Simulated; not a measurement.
Relativistic treatment of YS

```
CELL_PARAMETERS angstrom
0.00000 2.74365 2.74365
2.74365 0.00000 2.74365
2.74365 2.74365 0.00000
ATOMIC_POSITIONS crystal
Y 0.50000 0.50000 0.50000
S 0.00000 0.00000 0.00000
```

Atom numbers follow the list: Y1, S2.

The conventional cell has a = 5.487 Å, b = 5.487 Å, c = 5.487 Å, α = 90.00°, β = 90.00°, γ = 90.00°. Y (atom 1) is surrounded by 6 S at 2.74 Å. S (atom 2) has 6 Y at 2.74 Å as nearest neighbours.

The cell is COD entry 1539528, as deposited and not checked against the literature; nothing was relaxed.

Spin polarisation is left out, and whether a magnetic state lies lower isn't shown here.

One fixed cell is solved with PBE by all-electron LAPW under different relativistic treatments. Pressure is positive in compression.

Settings: a Γ-centred 8×8×8 k mesh, Fermi–Dirac smearing of 0.01 eV, basis error target 0.25 meV/atom, no spin polarisation.

| setting | P (GPa) |
| --- | --- |
| scalar-relativistic | 2.37 |
| non-relativistic | ? |
| with spin–orbit coupling | 2.37 |
| scalar-relativistic, point nuclei | 2.37 |
| scalar-relativistic, inner shells corrected to Dirac | 2.37 |

**Question.** What belongs in the row "non-relativistic", column "P (GPa)"?

**Answer.** 2.88.

Run times: 5 timed runs behind this (inputs of 2 atoms) needed 4.5 to 52 s of wall time each (median 5.5 s), on one thread of Intel Xeon Platinum 8488C (Sapphire Rapids), where recorded. Launch command of the longest: `dft run input.yaml --threads 1 --pin off --max-ram 2048MiB --backend cpu --events-out ev --progress --plain --runs-dir out`. Some hosts were shared with other jobs. The program was a development build.
